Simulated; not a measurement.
## Calculated with an electronic-structure code: CrF3, relaxation

Input:

```yaml
crystal:
  lattice:
    - [2.427245, 1.40137242, 4.35914538]
    - [-2.427245, 1.40137242, 4.35914538]
    - [0.0, -2.80274483, 4.35914538]
  atoms:
    - { symbol: Cr, position: [0.0, 0.0, 0.0], spin: 3.0 }
    - { symbol: Cr, position: [0.5, 0.5, 0.5], spin: -3.0 }
    - { symbol: F, position: [0.8771, 0.6229, 0.25] }
    - { symbol: F, position: [0.25, 0.8771, 0.6229] }
    - { symbol: F, position: [0.6229, 0.25, 0.8771] }
    - { symbol: F, position: [0.1229, 0.3771, 0.75] }
    - { symbol: F, position: [0.75, 0.1229, 0.3771] }
    - { symbol: F, position: [0.3771, 0.75, 0.1229] }
kpoints:
  mp_grid: { grid: [5, 5, 5], shift: [0, 0, 0] }
magnetization:
  spin_polarized: true
scf:
  occupations: { method: fermi_dirac, width: 0.0544 }
  lower_state_search: "off"
hamiltonian:
  pseudopotentials: { kind: paw }
  xc: r2scan
basis:
  ecutwfc: 500
  fft_grid_basis: typed
relax:
  max_steps: 80
  cell: { p_target: 0.0 }
output:
  forces: true
  stress: true
  eigenvalues: true
  bader: true
  populations: true
  elf: true
  write_potential: true
  volumetric_format: npy
  dos:
    e_range: [-12, 8]
    de: 0.05
    projected: { site_lists: { Cr: [Cr], F: [F] } }
checkpoint:
  read: saved_state
```

The command:

```bash
dft run input.yaml --threads 2 --pin off --max-ram 4096MiB --backend cpu --events-out ev --progress --plain --runs-dir out
```

Origin of the cell: a database entry, scaled a little.

The saved state is a converged single point of the same cell, with its larger moments on Cr1 up, Cr2 down.

Steps («new basis» is an SCF on plane waves selected anew at the same cell):

```tsv
step	ΔF (meV/atom)	max force component (eV/Å)	P (GPa)	volume (Å³)	SCF iterations	step was
1	0.0	0.295	7.19	88.97	9	accepted
2	-8.4	0.134	3.18	91.44	8	accepted
3	-10.4	0.011	0.24	93.47	8	accepted
4	-10.4	0.001	0.01	93.65	6	accepted
5	-11.0	0.000	-0.04	93.65	9	new basis
6	-11.0	0.001	0.00	93.60	6	accepted
7	-11.0	0.001	0.00	93.60	6	new basis
```

Step 1, with forces in eV/Å:

```xyz
8
Lattice="2.427 1.401 4.359 -2.427 1.401 4.359 0.000 -2.803 4.359" Properties=species:S:1:pos:R:3:forces:R:3 pbc="T T T" step=1
Cr    0.000    0.000    0.000    0.000    0.000    0.000
Cr    0.000    0.000    6.539    0.000    0.000    0.000
F     0.617    1.401    7.629    0.295    0.000    0.000
F    -1.522   -0.166    7.629   -0.148    0.256    0.000
F     0.905   -1.235    7.629   -0.148   -0.256    0.000
F    -0.617   -1.401    5.449   -0.295    0.000    0.000
F     1.522    0.166    5.449    0.148   -0.256    0.000
F    -0.905    1.235    5.449    0.148    0.256    0.000
```

Step 2, with forces in eV/Å:

```xyz
8
Lattice="2.451 1.415 4.394 -2.451 1.415 4.394 0.000 -2.830 4.394" Properties=species:S:1:pos:R:3:forces:R:3 pbc="T T T" step=2
Cr    0.000    0.000    0.000    0.000    0.000    0.000
Cr    0.000    0.000    6.591    0.000    0.000    0.000
F     0.616    1.415    7.690    0.134    0.000    0.000
F    -1.533   -0.174    7.690   -0.067    0.116    0.000
F     0.918   -1.241    7.690   -0.067   -0.116    0.000
F    -0.616   -1.415    5.493   -0.134    0.000    0.000
F     1.533    0.174    5.493    0.067   -0.116    0.000
F    -0.918    1.241    5.493    0.067    0.116    0.000
```

Step 3, with forces in eV/Å:

```xyz
8
Lattice="2.471 1.427 4.419 -2.471 1.427 4.419 0.000 -2.853 4.419" Properties=species:S:1:pos:R:3:forces:R:3 pbc="T T T" step=3
Cr    0.000    0.000    0.000    0.000    0.000    0.000
Cr    0.000    0.000    6.629    0.000    0.000    0.000
F     0.615    1.427    7.734    0.011    0.000    0.000
F    -1.543   -0.181    7.734   -0.006    0.010    0.000
F     0.928   -1.246    7.734   -0.006   -0.010    0.000
F    -0.615   -1.427    5.524   -0.011    0.000    0.000
F     1.543    0.181    5.524    0.006   -0.010    0.000
F    -0.928    1.246    5.524    0.006    0.010    0.000
```

Step 7, with forces in eV/Å:

```xyz
8
Lattice="2.473 1.428 4.418 -2.473 1.428 4.418 0.000 -2.855 4.418" Properties=species:S:1:pos:R:3:forces:R:3 pbc="T T T" step=7
Cr    0.000    0.000    0.000    0.000    0.000    0.000
Cr    0.000    0.000    6.627    0.000    0.000    0.000
F     0.615    1.428    7.732    0.001    0.000    0.000
F    -1.544   -0.181    7.732   -0.001    0.001    0.000
F     0.929   -1.247    7.732   -0.001   -0.001    0.000
F    -0.615   -1.428    5.523   -0.001    0.000    0.000
F     1.544    0.181    5.523    0.001   -0.001    0.000
F    -0.929    1.247    5.523    0.001    0.001    0.000
```

```
Free energy lowered by                                                                 : 11.0 meV/atom
Volume change                                                                          : 5.21 %
Final pressure                                                                         : 0.00 GPa
Relaxation steps listed                                                                : 7
Formation energy (elements under the same functional, gases as molecules, uncorrected) : -3.105 eV/atom
Site moments at the end (small spheres, which read low)                                : Cr1 +2.4, Cr2 -2.4 μB
Total moment                                                                           : 0.00 μB
```

Caveats: the relaxation held the start's symmetry, so the end may be a saddle point.

It ran for 100 s of wall time on 2 CPU thread(s) of a shared host, from a saved density.
